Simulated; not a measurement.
**Forms of BiBr3: one energy to predict**

The calculation used an electronic-structure code, DFT PBE, scalar-relativistic, plane waves, PAW. All cells share a 420 eV cutoff and Γ-centred k meshes spaced at most about 0.3 Å⁻¹ (about 0.25 or finer for metals, 2π included). No spin polarisation.

These are static total energies at zero pressure. Rows are sorted by volume; energies count from the lowest form computed. Coordination counts Br atoms around Bi (those within 1.25 times the shortest such distance or 1.15 times the sum of covalent radii; a plus sign parts nearer from farther groups; the shortest distance is added where it is long for a bond).

```
row                     form    source  atoms       coordination  V (Å³/atom)  gap on mesh (eV)  ΔE (meV/atom)
  1  BiF3 (D0_3) type, Fm-3m  invented      4  Bi 8+6 from 3.3 Å         26.5              0.40            580
  2                    Pm-3m  invented      4   Bi 12 from 3.4 Å         27.1                 0            755
  3                   P4/mbm  invented      8             Bi 4+4         31.2                 0              ?
  4                   P6/mmm  invented      4               Bi 6         31.9                 0            797
  5                     C2/m       COD      8               Bi 6         43.4              2.89              0
```

The cell of row 3:

```cif
data_structure
_symmetry_space_group_name_H-M 'P 1'
_symmetry_Int_Tables_number 1
_cell_length_a 7.2763
_cell_length_b 7.2763
_cell_length_c 4.7072
_cell_angle_alpha 90.000
_cell_angle_beta 90.000
_cell_angle_gamma 90.000
_cell_volume 249.22
loop_
_atom_site_label
_atom_site_type_symbol
_atom_site_fract_x
_atom_site_fract_y
_atom_site_fract_z
_atom_site_occupancy
Bi1 Bi 0.00000 0.50000 0.00000 1
Bi2 Bi 0.50000 0.00000 0.00000 1
Br1 Br 0.16740 0.66740 0.50000 1
Br2 Br 0.83260 0.33260 0.50000 1
Br3 Br 0.33260 0.16740 0.50000 1
Br4 Br 0.66740 0.83260 0.50000 1
Br5 Br 0.50000 0.50000 0.00000 1
Br6 Br 0.00000 0.00000 0.00000 1
```

Task: How far above the lowest form does the open row lie?

Result: 0.47 eV/atom, which puts it above row 5 and below row 1. Counting Br atoms around Bi, row 3 has Bi 4+4 and the lowest form (row 5) has Bi 6.

The lowest form is a structure that the Crystallography Open Database (COD) lists.

No dispersion correction is applied, so the spacing and binding between layers, chains or molecules are poorly described (C2/m, P4/mbm), and this can change margins and order among such cells. These runs have no spin–orbit coupling, which can matter for Bi. Kohn–Sham gaps at this level usually fall short of measured ones. The missing spin–orbit coupling can work the other way here. The zero gap of P4/mbm, Pm-3m, P6/mmm may come from the functional, which often closes small gaps. Cells relaxed within their symmetry can be saddle points. Some types were kept out of the candidates beforehand, so the set may lack a known form.
